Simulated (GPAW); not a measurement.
# BaO2 (I4/mmm) in GPAW: single point with LDA

Aim: the single point of BaO2 with LDA.

Program: GPAW 26.7.0. These are calculated values, not measurements. Logs are shortened: lines on timing, memory, paths and dates and some standing lists are left out, and cuts for length are marked. The log counts tension as positive stress, the text compression.

## (1) Starting point

Symmetry: I4/mmm, No. 139, tetragonal system. Conventional cell: a = 3.802 Å, b = 3.802 Å, c = 6.779 Å, α = 90.00°, β = 90.00°, γ = 90.00°. Around Ba (site symmetry 4/mmm) lie 10 O at 2.65 to 2.79 Å. O (site symmetry 4mm) is surrounded by 1 O at 1.48 Å.

## (2) Single point, LDA

run.py reads:

```python
from ase import Atoms
from ase.dft.bandgap import bandgap
from ase.io import write
from ase.units import GPa
from gpaw import GPAW, PW

atoms = Atoms(['Ba', 'O', 'O'],
              cell=[[-1.9008, 1.9008, 3.3893],
                    [1.9008, -1.9008, 3.3893],
                    [1.9008, 1.9008, -3.3893]],
              scaled_positions=[[0.0, 0.0, 0.0],
                                [0.6093, 0.6093, 0.0],
                                [0.3907, 0.3907, 0.0]],
              pbc=True)

calc = GPAW(mode=PW(600),
            xc='LDA',
            kpts={'size': (8, 8, 8), 'gamma': True},
            occupations={'name': 'fermi-dirac', 'width': 0.05},
            nbands=21,
            maxiter=120,
            txt='gpaw.txt')
atoms.calc = calc
energy = atoms.get_potential_energy()
forces = atoms.get_forces()
stress = atoms.get_stress()
calc.write('gs.gpw')
write('result.traj', atoms)
print(f'Energy: {energy:.6f} eV')
print('Forces (eV/A):')
print(forces.round(4))
print('Stress (GPa):', (stress / GPa).round(3))
print('Fermi level:', round(calc.get_fermi_level(), 4), 'eV')
print(f'Gap: {bandgap(calc)[0]:.4f} eV, direct: {bandgap(calc, direct=True)[0]:.4f} eV')
```

Potentials or basis: the program's PAW data sets (release 1.2.1) made for this functional, pw.

The run is started by

```console
OMP_NUM_THREADS=1 python run.py
```

gpaw.txt:

```text
__  _  _
 | _ |_)|_||  |
 |__||  | ||/\| - 26.7.0

Input parameters:
  mode=PW(ecut=600.0),
  kpts=MonkhorstPack(size=(8, 8, 8), gamma=True),
  maxiter=120,
  nbands=21,
  occupations=Occupations(name='fermi-dirac', width=0.05),
  xc=XC(name='LDA')

Diagonalizing LCAO Hamiltonian
Converting LCAO to pw mode

       O

       O

       Ba

Atoms  # Å, Bohr magnetons
|   | symbol |        x |         y |        z |    initial magnetic moments |
|---|--------|----------|-----------|----------|-----------------------------|
| 0 |     Ba | 0.000000 |  0.000000 | 0.000000 | ( 0.0000,  0.0000,  0.0000) |
| 1 |      O | 0.000000 | -0.000000 | 4.130201 | ( 0.0000,  0.0000,  0.0000) |
| 2 |      O | 0.000000 | -0.000000 | 2.648399 | ( 0.0000,  0.0000,  0.0000) |

Unit cell  # Å
| periodic |         x |         y |         z |  lengths |     angles |
|----------|-----------|-----------|-----------|----------|------------|
|      yes | -1.900800 |  1.900800 |  3.389300 | 4.325903 | 127.868841 |
|      yes |  1.900800 | -1.900800 |  3.389300 | 4.325903 | 127.868841 |
|      yes |  1.900800 |  1.900800 | -3.389300 | 4.325903 |  76.837597 |

Number of symmetries: 16
Symmetry operations  # r_c * U_cc + t_c -> r_c
|    | kind |            matrix            |
|----|------|------------------------------|
|  0 |  σ   |  1, 1, 1,  0, 0,-1,  0,-1, 0 |
|  1 |  C4  |  1, 1, 1,  0, 0,-1, -1, 0, 0 |
|  2 |  E   |  1, 0, 0,  0, 1, 0,  0, 0, 1 |
|  3 |  σ   |  1, 0, 0,  0, 1, 0, -1,-1,-1 |
|  4 |  σ   |  0, 1, 0,  1, 0, 0,  0, 0, 1 |
|  5 |  C2  |  0, 1, 0,  1, 0, 0, -1,-1,-1 |
|  6 |  C2  |  0, 0, 1, -1,-1,-1,  1, 0, 0 |
|  7 |  S4  |  0, 0, 1, -1,-1,-1,  0, 1, 0 |
|  8 |  C4  |  0, 0,-1,  1, 1, 1,  0,-1, 0 |
|  9 |  σ   |  0, 0,-1,  1, 1, 1, -1, 0, 0 |
| 10 |  σ   |  0,-1, 0, -1, 0, 0,  1, 1, 1 |
| 11 |  C2  |  0,-1, 0, -1, 0, 0,  0, 0,-1 |
| 12 |  C2  | -1, 0, 0,  0,-1, 0,  1, 1, 1 |
| 13 |  i   | -1, 0, 0,  0,-1, 0,  0, 0,-1 |
| 14 |  S4  | -1,-1,-1,  0, 0, 1,  1, 0, 0 |
| 15 |  C2  | -1,-1,-1,  0, 0, 1,  0, 1, 0 |

BZ-sampling:
  Number of BZ points: 512
  Number of IBZ points: 59

  Monkhorst-Pack size: [8, 8, 8]
  Monkhorst-Pack shift: [0.0625, 0.0625, 0.0625]

K-points  # in reciprocal-cell coordinates
|     |                                coordinates |     weight |
|-----|--------------------------------------------|------------|
|   0 | (  0.00000000,   0.00000000,   0.00000000) | 0.00195312 |
|   1 | (  0.12500000,  -0.12500000,   0.00000000) | 0.00781250 |
|   2 | (  0.12500000,  -0.12500000,   0.12500000) | 0.00781250 |
|   3 | (  0.12500000,   0.00000000,   0.00000000) | 0.01562500 |
|   4 | (  0.12500000,   0.12500000,  -0.12500000) | 0.00390625 |
|   5 | (  0.25000000,  -0.25000000,   0.00000000) | 0.00781250 |
|   6 | (  0.25000000,  -0.25000000,   0.12500000) | 0.01562500 |
|   7 | (  0.25000000,  -0.25000000,   0.25000000) | 0.00781250 |
|   8 | (  0.25000000,  -0.12500000,   0.00000000) | 0.03125000 |
|   9 | (  0.25000000,  -0.12500000,   0.12500000) | 0.01562500 |
| ... |                                            |            |
|  58 | (  0.50000000,   0.50000000,   0.50000000) | 0.00195312 |

Plane wave coefficients: 1661
Cutoff: 600.0 eV

Spin-components: 1 (collinear spins)
Bands:           21
Projectors:      16
Spin-degeneracy: 2
Datatype:        complex128

Parallelization:
  kpt:    1
  domain: 1
  band:   1

Density:
  Valence electrons: 22.0
  Components: 1
  Grid points: [25 25 25]
  Charge: 0.0  # |e|

Potential:
  Grid points: [25 25 25]

species:
  Ba:
    name:    Barium
    Z:       56.0
    valence: 10
    core:    46
    charge:  0.0  # [|e|]
    compensation charges:
      type: gauss
      rc: 0.37  # [Å]
      lmax: 2
    cutoffs:
      filter: 2.06  # [Å]
      core: 2.33  # [Å]
    projectors
    | kind |    occ | energy [eV] | rcut [Å] |
    |------|--------|-------------|----------|
    |   5s |  2.000 |     -33.774 |    1.164 |
    |   6s |  2.000 |      -3.346 |    1.164 |
    |   5p |  6.000 |     -18.813 |    1.164 |
    |    p |        |       0.000 |    1.164 |
    |    d |        |       0.000 |    1.164 |
    |    d |        |      27.211 |    1.164 |

    Using partial waves for Ba as LCAO basis

  O:
    name:    Oxygen
    Z:       8.0
    valence: 6
    core:    2
    charge:  0.0  # [|e|]
    compensation charges:
      type: gauss
      rc: 0.21  # [Å]
      lmax: 2
    cutoffs:
      filter: 1.17  # [Å]
      core: 0.83  # [Å]
    projectors
    | kind |    occ | energy [eV] | rcut [Å] |
    |------|--------|-------------|----------|
    |   2s |  2.000 |     -23.752 |    0.688 |
    |   2p |  4.000 |      -9.195 |    0.598 |
    |    s |        |       3.459 |    0.688 |
    |    p |        |      18.016 |    0.598 |
    |    d |        |       0.000 |    0.619 |

    Using partial waves for O as LCAO basis

Reference energy: -225163.589689  # eV

eigensolver:
  PPCG
  Converge bands: occupied
  niter=2

density mixing:
  MSR1-Mixer
  Pratt-step length: 0.05
  Maximum mixing coefficient: 0.75
  Old densities: 10
  SVD Regularization: 0.005
  Good broyden scale: 1.0
  Trust region scale: 1.0
  Backstep threshold: 4.0
  History deletion threshold: 6.0
  Fourier metric: weight=20.0, sigma=0.015

occupation numbers:
  Fermi-Dirac:
    width: 0.0500  # eV

poisson solver:
  ecut: 4800.0  # eV

xc functional:
  name: None

convergence criteria:
- Maximum [total energy] change in last 3 cyles: 0.0005 eV / valence electron
- Maximum integral of absolute [dens]ity change: 0.0001 electrons / valence electron
- Maximum integral of absolute [eigenst]ate change: 4e-08 eV^2 / valence electron
maximum number of iterations: 120

SCF iterations
|iter     | |      energy | eigst |  dens |
|---------|-|-------------|-------|-------|
|iter:   1| |  -20.941055 | +0.37 |       |
|iter:   2| |  -20.735394 | -1.82 | -1.01 |
|iter:   3| |  -19.862208 | -1.69 | -1.05 |
|iter:   4| |  -19.820747 | -2.94 | -1.59 |
|iter:   5| |  -19.817217 | -3.70 | -2.09 |
|iter:   6| |  -19.817127c| -5.05 | -2.83 |
|iter:   7| |  -19.817132c| -6.30 | -3.34 |
|iter:   8| |  -19.817132c| -7.69c| -4.02c|

Converged in 8 steps
Energy contributions relative to reference atoms: (reference = -225163.589689)

Energy contributions:
  Kinetic:          16.284982
  Coulomb:         -14.017635
  Zero:              0.271193
  External:          0.000000
  Xc:              -22.355673
  Entropy:          -0.000000
  Spinorbit:         0.000000
  ----------------------------
  Free energy:     -19.817132
  Extrapolated:    -19.817132

dipole moment: (-22.144898, -22.144898, -1.395840)  # |e|*Ang

Fermi level: 7.941
Eigenvalues  # (at kpt = [0.000, 0.000, 0.000])
| band index |      eig [eV] | occ [0-2] |
|------------|---------------|-----------|
|          0 |       -19.313 |     2.000 |
|        ... |               |           |
|          3 |        -3.984 |     2.000 |
|          4 |        -3.984 |     2.000 |
|          5 |        -3.983 |     2.000 |
|          6 |         0.490 |     2.000 |
|          7 |         3.384 |     2.000 |
|          8 |         3.384 |     2.000 |
[... 8 lines left out ...]
|         17 |        14.766 |     0.000 |
|         18 |        15.953 |     0.000 |
|        ... |               |           |
|         20 |        26.524 |     0.000 |

Gap: 1.972 eV
Transition (v -> c):
  (s=0, k=58, n=10, [0.50, 0.50, 0.50]) -> (s=0, k=58, n=11, [0.50, 0.50, 0.50])
No difference between direct/indirect transitions

Forces  # eV/Ang
|        x |        y |        z |
|----------|----------|----------|
|  0.00000 |  0.00000 | -0.00000 |  # Ba   0
| -0.00000 |  0.00000 | -0.43682 |  # O    1
|  0.00000 | -0.00000 |  0.43682 |  # O    2

Stress tensor  # eV/Ang^3
|         x |         y |         z |
|-----------|-----------|-----------|
|  0.045637 |  0.000000 | -0.000000 |
|  0.000000 |  0.045637 | -0.000000 |
| -0.000000 | -0.000000 |  0.051154 |

# Writing to gs.gpw (mode='')
```

Run time: 61 s. Hardware: 1 thread of Intel Xeon at 2.50GHz (Skylake/Cascade Lake), shared host; peak memory 0.19 GiB.

What came out:

* Free energy: -19.8171 eV
* Pressure: -7.6 GPa
* Largest force: 0.437 eV/Å
* Band gap on the k mesh: 1.97 eV, direct

Forces in eV/Å, atoms in the order of the input:
```
Ba   0.000  0.000  0.000
O    0.000  0.000 -0.437
O    0.000  0.000  0.437
```

Stress tensor (GPa, compression positive):
```
-7.31  0.00  0.00
 0.00 -7.31  0.00
 0.00  0.00 -8.20
```

Caveat: the cutoff is short for stress and forces, so pressures can be off by a GPa or more; spin-orbit coupling is left out, which moves the levels of the heavy elements. A k mesh can miss the band edges.
